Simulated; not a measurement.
**Symmetry broken, then relaxed in GaAs**

All numbers below come from DFT PBEsol, scalar-relativistic, plane waves, PAW. The runs took a 420 eV cutoff, a Γ-centred 8×8×8 mesh and Gaussian smearing (0.05 eV). No spin polarisation. Energies are free energies at this smearing, counted from the undisturbed cell; pressure is positive in compression.

Zero of the scan (relaxed at this level):

```yaml
crystal:
  lattice:
    - [0.00000, 2.82914, 2.82914]
    - [2.82914, 0.00000, 2.82914]
    - [2.82914, 2.82914, 0.00000]
  atoms:
    - { symbol: Ga, position: [0.00000, 0.00000, 0.00000] }
    - { symbol: As, position: [0.75000, 0.75000, 0.75000] }
```

The atoms are displaced (Å, in the unstrained cell):

| atom | ux | uy | uz |
| --- | --- | --- | --- |
| Ga1 | -0.133 | 0.079 | -0.072 |
| As2 | 0.133 | -0.079 | 0.072 |

Cell and atoms are then relaxed.

Problem. Does the relaxation return to the undisturbed structure?

Solution. Yes (up to a choice of domain or origin): same space group and volume, and an energy 0.0 meV/atom from it. The disturbance itself cost 193.4 meV/atom. The final space group reads F-43m (tolerance 0.05 Å) and the volume changes by -0.02 %.

Final structure:

```
Ga As
1.0
    -0.00004    2.82924    2.82895
     2.82862   -0.00009    2.82900
     2.82849    2.82916    0.00004
Ga As
1 1
Direct
  0.00001 0.00000 0.99999
  0.74999 0.75000 0.75001
```

The relaxation, step by step (energy from the first step; small jumps at an unchanged geometry come where the plane waves are selected anew for the new cell):

```tsv
step	ΔE (meV/atom)	largest force component (eV/Å)	pressure (GPa)
1	0.0	1.836	2.48
2	-180.3	0.409	2.38
3	-193.1	0.008	0.58
4	-193.4	0.000	0.03
5	-193.4	0.000	0.03
```

Frames along the relaxation (Å, eV/Å):

```xyz
2
Lattice="0.000 2.829 2.829 2.829 0.000 2.829 2.829 2.829 0.000" Properties=species:S:1:pos:R:3:forces:R:3 pbc="T T T" step=1
Ga   -0.133    0.079   -0.072    1.836   -0.581    0.359
As    4.377    4.165    4.316   -1.836    0.581   -0.359
2
Lattice="0.007 2.793 2.795 2.759 0.015 2.787 2.814 2.840 -0.040" Properties=species:S:1:pos:R:3:forces:R:3 pbc="T T T" step=2
Ga   -0.016    0.012   -0.011    0.409   -0.095    0.032
As    4.201    4.224    4.167   -0.409    0.095   -0.032
2
Lattice="-0.001 2.824 2.822 2.821 -0.002 2.823 2.817 2.822 0.001" Properties=species:S:1:pos:R:3:forces:R:3 pbc="T T T" step=3
Ga    0.000    0.000    0.000    0.008   -0.008    0.007
As    4.228    4.232    4.234   -0.008    0.008   -0.007
2
Lattice="0.000 2.829 2.829 2.829 0.000 2.829 2.828 2.829 0.000" Properties=species:S:1:pos:R:3:forces:R:3 pbc="T T T" step=4
Ga    0.000    0.000    0.000    0.000    0.000    0.000
As    4.243    4.244    4.243    0.000    0.000    0.000
2
Lattice="0.000 2.829 2.829 2.829 0.000 2.829 2.828 2.829 0.000" Properties=species:S:1:pos:R:3:forces:R:3 pbc="T T T" step=5
Ga    0.000    0.000    0.000    0.000    0.000    0.000
As    4.243    4.244    4.243    0.000    0.000    0.000
```

Cost: 3 runs of about 2.6 core-minutes in all, on Intel Xeon Platinum 8259CL (Skylake/Cascade Lake) (shared hosts).